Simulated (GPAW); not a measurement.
Crystal: Sn.

```xyz
2
Lattice="0.0000 3.2333 3.2333 3.2333 0.0000 3.2333 3.2333 3.2333 0.0000" Properties=species:S:1:pos:R:3 pbc="T T T"
Sn    4.8500    4.8500    4.8500
Sn    3.2333    3.2333    3.2333
```

This isn't the form of Sn at room conditions, which is tetragonal (white tin).

| Item | Value |
| --- | --- |
| Program | GPAW 26.7.0 |
| Task | relaxation of cell and atoms |
| Functional | BLYP |
| Potentials or basis | PAW data sets generated in the run's folder for this functional |
| Cutoff | 600 eV |
| Basis | pw |
| k mesh | 6 × 6 × 6 |
| Occupations | fermi-dirac, width 0.05 eV |
| Spin | no spin polarisation |

At the start: pressure 6.2 GPa; volume 33.80 Å³/atom.

Question: Where does the relaxation end?

Answer: Over 5 steps the energy falls by 90.9 meV/atom and the volume is 39.34 Å³/atom (+16.4 %); space group Fd-3m (No. 227, to 0.05 Å).

Step by step:
```tsv
step	energy change (eV)	largest force (eV/Å)	pressure (GPa)	volume (Å³)
1	0.0000	0.0000	6.17	67.61
2	-0.0648	0.0000	4.69	69.52
3	-0.1776	0.0000	0.71	76.77
4	-0.1817	0.0000	0.13	78.33
5	-0.1818	0.0000	0.00	78.68
```

Final structure:
```xyz
2
Lattice="0.0000 3.4010 3.4010 3.4010 0.0000 3.4010 3.4010 3.4010 0.0000" Properties=species:S:1:pos:R:3 pbc="T T T"
Sn    5.1015    5.1015    5.1015
Sn    3.4010    3.4010    3.4010
```

Caveat: the real-space grid changes only in steps as the cell moves; the volume moved by over 15 % at a fixed basis, so the end points are rough.

The BLYP cell relaxation behind this (2 atoms in its input) took 43 s on one thread of Intel Xeon 6975P-C (Granite Rapids). The host was shared, so the time is rough.
